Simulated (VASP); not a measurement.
# Hf8Si7 (a cell with a defect) in VASP: a series of runs

Runs on Hf8Si7 (a cell with a defect). Level: PBE. Tasks: single point.

Program: VASP 6.6.1. These are calculated values, not measurements. Logs are shortened: lines on timing, memory, paths and dates and some standing lists are left out, and cuts for length are marked.

### 1 The crystal as given

The cell holds a defect, 15 atoms: a = 6.906 Å, b = 7.563 Å, c = 5.236 Å, α = 90.00°, β = 90.00°, γ = 90.00°.

### 2 Single point, PBE

Contents of INCAR:

```
  ALGO = Fast
  EDIFF = 1E-6
  ENCUT = 520
  GGA = PE
  ISIF = 2
  ISMEAR = 0
  LASPH = True
  LCHARG = False
  LREAL = Auto
  LWAVE = False
  NBANDS = 67
  NELM = 60
  PREC = Accurate
  SIGMA = 0.1
```

Contents of KPOINTS:

```
k-points
0
Gamma
  2 2 3
```

Contents of POSCAR:

```
Hf8Si7
1.0
    6.9062790000      0.0000000000      0.0000000000
    0.0000000000      7.5629220000      0.0000000000
    0.0000000000      0.0000000000      5.2361000000
Si Hf
7 8
Direct
   -0.0365145978     -0.1152344292      0.3778273906
    0.4598027389      0.3762610536      0.1359141346
    0.5398037062      0.1251633958      0.8585321136
    0.9634849678      0.3655601631      0.3778325471
    0.0387308419      0.6251639247      0.6342403697
    0.4598108475      0.8740556891      0.1359265484
    0.5462436429      0.6251622058      0.8554628445
    0.1759772520      0.1251492479      0.1257021447
    0.3221385930      0.3738408250      0.6247193522
    0.6732335893      0.1251665692      0.3751112469
    0.8249785449      0.3721015502      0.8762078646
    0.1749402247      0.6251633958      0.1235146388
    0.3221446744      0.8764773721      0.6247174424
    0.6806962186      0.6251509668      0.3693323275
    0.8249821648      0.8782500996      0.8761950688
```

Potentials or basis: VASP PAW PBE potentials, release 64 (Si, Hf_pv).

Command:

```sh
$ cat potpaw_PBE.64/Si/POTCAR potpaw_PBE.64/Hf_pv/POTCAR > POTCAR
$ mpirun -np 1 vasp_std > vasp.out
```

OUTCAR:

```text
EDIFF = 1E-6
   ENCUT = 520
   GGA = PE
   ISIF = 2
   ISMEAR = 0
   LASPH = True
   LREAL = Auto
   NELM = 60
   PREC = Accurate

 ion  position               nearest neighbor table
   1  0.963  0.885  0.378-   5 2.43   8 2.68  10 2.71  14 2.77  15 2.78  12 2.79  13 2.79  15 2.80

   2  0.460  0.376  0.136-   3 2.45   7 2.46  10 2.71  14 2.71  12 2.72   8 2.73   9 2.73   9 2.84
                            11 2.87
   3  0.540  0.125  0.859-   2 2.45   6 2.45  10 2.69   9 2.70  13 2.70  15 2.72  11 2.72  10 2.86
                             8 2.88
   4  0.963  0.366  0.378-   5 2.43   8 2.68  10 2.71  14 2.77  11 2.78  12 2.79   9 2.79  11 2.80

   5  0.039  0.625  0.634-   4 2.43   1 2.43  13 2.73   9 2.73  11 2.73  15 2.73  12 2.73  12 2.83
                            14 2.84
   6  0.460  0.874  0.136-   3 2.45   7 2.46  10 2.71  14 2.71  12 2.72   8 2.73  13 2.73  13 2.84
                            15 2.87
   7  0.546  0.625  0.855-   6 2.46   2 2.46  14 2.71  11 2.72  15 2.72  13 2.73   9 2.73  14 2.85
                            12 2.92
   8  0.176  0.125  0.126-   1 2.68   4 2.68   6 2.73   2 2.73   3 2.88  15 3.33  11 3.33  13 3.37
                             9 3.37  13 3.38   9 3.38  10 3.67  10 3.71  12 3.78  12 3.78
   9  0.322  0.374  0.625-   3 2.70   5 2.73   2 2.73   7 2.73   4 2.79   2 2.84  10 3.34   8 3.37
                             8 3.38  12 3.39  14 3.40  12 3.40  11 3.68  11 3.71  13 3.76  13 3.80
  10  0.673  0.125  0.375-   3 2.69   4 2.71   1 2.71   2 2.71   6 2.71   3 2.86   9 3.34  13 3.34
                            15 3.38  11 3.38  15 3.39  11 3.39   8 3.67   8 3.71  14 3.78  14 3.78
  11  0.825  0.372  0.876-   3 2.72   7 2.72   5 2.73   4 2.78   4 2.80   2 2.87   8 3.33  12 3.34
                            14 3.36  10 3.38  10 3.39  14 3.42   9 3.68   9 3.71  15 3.73  15 3.83
  12  0.175  0.625  0.124-   6 2.72   2 2.72   5 2.73   1 2.79   4 2.79   5 2.83   7 2.92  11 3.34
                            15 3.34  13 3.39   9 3.39  13 3.40   9 3.40  14 3.65  14 3.72   8 3.78
  13  0.322  0.876  0.625-   3 2.70   5 2.73   6 2.73   7 2.73   1 2.79   6 2.84  10 3.34   8 3.37
                             8 3.38  12 3.39  14 3.40  12 3.40  15 3.68  15 3.71   9 3.76   9 3.80
  14  0.681  0.625  0.369-   7 2.71   2 2.71   6 2.71   4 2.77   1 2.77   5 2.84   7 2.85  11 3.36
                            15 3.37   9 3.40  13 3.40  11 3.42  15 3.42  12 3.65  12 3.72  10 3.78
  15  0.825  0.878  0.876-   3 2.72   7 2.72   5 2.73   1 2.78   1 2.80   6 2.87   8 3.33  12 3.34
                            14 3.37  10 3.38  10 3.39  14 3.42  13 3.68  13 3.71  11 3.73  11 3.83

  LATTYP: Found a simple orthorhombic cell.
 ALAT       =     5.2361000000
 B/A-ratio  =     1.3189738546
 C/A-ratio  =     1.4443807414

  Lattice vectors:

 A1 = (   0.0000000000,   0.0000000000,   5.2361000000)
 A2 = (   6.9062790000,   0.0000000000,   0.0000000000)
 A3 = (   0.0000000000,   7.5629220000,   0.0000000000)

Analysis of symmetry for initial positions (statically):
[... 160 lines left out ...]
   LHFCALC =     F    Hartree Fock is set to
   AEXX    =    0.0000 exact exchange contribution
   IVDW    =     0    specifies the selected vdW correction
   LEPSILON=     F    determine dielectric tensor
   LRPA    =     F    only Hartree local field effects (RPA)
 non-spin polarized calculation
 RMM-DIIS sequential band-by-band and
 Gauss-broadening in eV      SIGMA  =   0.10
  energy-cutoff  :      520.00
  volume of cell :      273.49
 maximum number of plane-waves:      7388
 NGX is ok and might be reduce to    54
   NGX = 25   NGY = 29   NGZ = 19

 number of electron     108.0000003 magnetization

 Free energy of the ion-electron system (eV)
  ---------------------------------------------------
  ext. energy  EPLUGINS =         0.00000000
  ---------------------------------------------------
  free energy    TOTEN  =      -127.86669076 eV

  energy without entropy =     -127.81793564  energy(sigma->0) =     -127.84231320

 E-fermi :   6.6365     XC(G=0): -11.2890

 val. band max:        6.5775270386   @ k =   0.0000   0.0000   0.3333
 cond. band min:       6.6631020335   @ k =   0.0000   0.0000   0.3333
 fundamental gap:      0.0855749949
 Fermi energy:         6.6364919388

 k-point     1 :       0.0000    0.0000    0.0000
  band No.  band energies     occupation
      1     -24.0879      2.00000
      2     -24.0612      2.00000
      3     -24.0395      2.00000
      4     -24.0246      2.00000
      5     -23.9956      2.00000
      6     -23.9901      2.00000
[... 541 lines left out ...]
     65       9.1824      0.00000
     66       9.3579      0.00000
 [bands above 66 left out]

------------------------ aborting loop because EDIFF is reached ----------------------------------------

  FORCE on cell =-STRESS in cart. coord.  units (eV):
  Direction    XX          YY          ZZ          XY          YZ          ZX
  --------------------------------------------------------------------------------------
  -------------------------------------------------------------------------------------
  Total       -2.2284606     -4.3550766     -0.5454182     -0.0011667     -0.0011952      0.4061284
  in kB      -13.0549097    -25.5131865     -3.1952037     -0.0068350     -0.0070015      2.3792072
  external PRESSURE =     -13.9211000 kB  Pullay stress =       0.0000000 kB

 VOLUME and BASIS-vectors are now :
 -----------------------------------------------------------------------------
  energy-cutoff  :      520.00
  volume of cell :      273.49
      direct lattice vectors                 reciprocal lattice vectors
     6.906279000  0.000000000  0.000000000     0.144795772  0.000000000  0.000000000
     0.000000000  7.562922000  0.000000000     0.000000000  0.132224027  0.000000000
     0.000000000  0.000000000  5.236100000     0.000000000  0.000000000  0.190981838

 POSITION                                       TOTAL-FORCE (eV/Angst)
 -----------------------------------------------------------------------------------
      6.65410      6.69141      1.97834         0.004491     -0.011373      0.003986
      3.17553      2.84563      0.71166        -0.000505     -0.001606     -0.005668
      3.72804      0.94660      4.49536        -0.003418     -0.000008      0.005604
      6.65410      2.76470      1.97837         0.005490      0.011246      0.003214
      0.26749      4.72807      3.32095        -0.001237     -0.000350     -0.009405
      3.17558      6.61042      0.71173        -0.001330      0.002832     -0.008228
      3.77251      4.72805      4.47929         0.000722     -0.000663      0.004541
      1.21535      0.94649      0.65819         0.015733      0.000852     -0.003809
      2.22478      2.82733      3.27109         0.003726      0.003607     -0.004834
      4.64954      0.94662      1.96412        -0.008205     -0.000047      0.004377
      5.69753      2.81418      4.58791        -0.010170      0.004978      0.006431
      1.20819      4.72806      0.64674         0.002640     -0.000120     -0.000792
      2.22482      6.62873      3.27108         0.003860     -0.003308     -0.004736
      4.70108      4.72797      1.93386        -0.001893      0.000564      0.002458
      5.69756      6.64214      4.58784        -0.009905     -0.006605      0.006861
 -----------------------------------------------------------------------------------
    total drift:                                0.006729     -0.000753     -0.003736

  FREE ENERGIE OF THE ION-ELECTRON SYSTEM (eV)
  ---------------------------------------------------
  free  energy   TOTEN  =      -127.8666907646 eV

  energy  without entropy=     -127.8179356407  energy(sigma->0) =     -127.84231320
```

stdout:

```text
POSCAR found type information on POSCAR SiHf
 POSCAR found :  2 types and      15 ions
 scaLAPACK will be used
 LDA part: xc-table for (Slater+PW92), standard interpolation
 POSCAR, INCAR and KPOINTS ok, starting setup
 FFT: planning ... GRIDC
 FFT: planning ... GRID_SOFT
 FFT: planning ... GRID
 WAVECAR not read
 entering main loop
```

Run time: 5.6 min. Hardware: 1 thread of Intel Xeon Platinum 8488C (Sapphire Rapids), shared host; peak memory 0.38 GiB.

What came out:

| Item | Value |
| --- | --- |
| Free energy | -127.8667 eV |
| Pressure | -1.4 GPa |
| Largest force | 0.016 eV/Å |
| Band gap on the k mesh | none (metal or under the smearing width) |

Forces in eV/Å, atoms in the order of the input:
```
Si   0.004 -0.011  0.004
Si  -0.001 -0.002 -0.006
Si  -0.003  0.000  0.006
Si   0.005  0.011  0.003
Si  -0.001  0.000 -0.009
Si  -0.001  0.003 -0.008
Si   0.001 -0.001  0.005
Hf   0.016  0.001 -0.004
Hf   0.004  0.004 -0.005
Hf  -0.008  0.000  0.004
Hf  -0.010  0.005  0.006
Hf   0.003  0.000 -0.001
Hf   0.004 -0.003 -0.005
Hf  -0.002  0.001  0.002
Hf  -0.010 -0.007  0.007
```

Stress tensor (GPa, compression positive):
```
-1.31  0.00  0.24
 0.00 -2.55  0.00
 0.24  0.00 -0.32
```

Levels at points of the mesh, in eV from the Fermi level:
```csv
k point,band 50,band 51,band 52,band 53,band 54,band 55,band 56,band 57,band 58,band 59
"(0.00, 0.00, 0.00)",-0.90,-0.65,-0.46,-0.34,0.03,0.18,0.58,0.82,1.11,1.22
"(0.50, 0.00, 0.00)",-1.30,-0.99,-0.62,-0.31,-0.11,0.09,0.09,0.78,1.16,1.32
"(0.00, 0.50, 0.00)",-0.90,-0.85,-0.77,-0.57,-0.44,-0.37,0.14,1.15,1.26,2.00
"(0.50, 0.50, 0.00)",-0.97,-0.86,-0.82,-0.76,-0.61,-0.10,0.04,1.56,1.67,1.87
```

Caveat: the k mesh is coarse (spacing up to 0.45 Å⁻¹), so the values aren't converged. The run has no spin-orbit coupling, so splittings on Hf are missing.

### 3 Single point, PBE

INCAR is that of step 2.

KPOINTS is that of step 2.

Contents of POSCAR:

```
Hf8Si7
1.0
    6.9062790000      0.0000000000      0.0000000000
    0.0000000000      7.5629220000      0.0000000000
    0.0000000000      0.0000000000      5.2361000000
Si Hf
7 8
Direct
    0.0005593461      0.0002308632      0.5000540479
    0.4535729008      0.3779309108      0.1367764176
    0.5435511655      0.1275834922      0.8565944119
    0.9677426875      0.3600468179      0.3794022268
    0.0333716608      0.6404035372      0.6206909723
    0.4575639067      0.8728655406      0.1435010790
    0.5475423162      0.6225178575      0.8633173545
    0.1750058172      0.1251530824      0.0945982697
    0.3188942989      0.3773154080      0.6266771070
    0.6651222750      0.1295131696      0.3682546170
    0.8309819224      0.3752228305      0.8765038865
    0.1701337290      0.6252264667      0.1235896946
    0.3359930869      0.8709362598      0.6318420198
    0.6822203389      0.6231344182      0.3734155192
    0.8261093999      0.8752955538      0.9054977942
```

Potentials or basis: VASP PAW PBE potentials, release 64 (Si, Hf_pv).

Command:

```sh
$ cat potpaw_PBE.64/Si/POTCAR potpaw_PBE.64/Hf_pv/POTCAR > POTCAR
$ mpirun -np 1 vasp_std > vasp.out
```

Wall time 2.8 min (1 thread of Intel Xeon Platinum 8488C (Sapphire Rapids), shared host); peak memory 0.39 GiB.

Results (log left out):

```yaml
Free_energy: -126.9614 eV
Pressure: -1.0 GPa
Largest_force: 0.017 eV/Å
Band_gap_on_the_k_mesh: none (metal or under the smearing width)
```

Forces in eV/Å, atoms in the order of the input:
```
Si  -0.002 -0.001  0.000
Si   0.001  0.003 -0.002
Si  -0.001  0.006  0.010
Si   0.008 -0.001  0.015
Si  -0.005  0.002 -0.016
Si   0.003 -0.006 -0.010
Si  -0.002 -0.002  0.003
Hf   0.007  0.013 -0.008
Hf   0.008  0.006  0.000
Hf  -0.008  0.006 -0.013
Hf  -0.001 -0.001  0.000
Hf   0.001  0.000  0.000
Hf   0.008 -0.007  0.012
Hf  -0.008 -0.006  0.000
Hf  -0.007 -0.013  0.008
```

Stress tensor (GPa, compression positive):
```
 0.14 -0.61  0.10
-0.61 -4.41 -1.74
 0.10 -1.74  1.37
```

Levels at points of the mesh, in eV from the Fermi level:
```
           k point  band 51  band 52  band 53  band 54  band 55  band 56  band 57  band 58  band 59  band 60
(0.00, 0.00, 0.00)    -0.72    -0.32    -0.04     0.15     0.37     0.44     0.67     0.91     1.34     1.35
(0.50, 0.00, 0.00)    -0.94    -0.56    -0.48    -0.21    -0.09     0.17     0.48     1.27     1.52     1.67
(0.00, 0.50, 0.00)    -0.77    -0.66    -0.58    -0.46    -0.39     0.05     1.20     1.35     2.01     2.10
(0.50, 0.50, 0.00)    -0.87    -0.76    -0.58    -0.40    -0.27    -0.04     1.68     1.84     1.94     1.97
```

Caveat: the k mesh is coarse (spacing up to 0.45 Å⁻¹), so the values aren't converged.

[end of part 1 of 2]
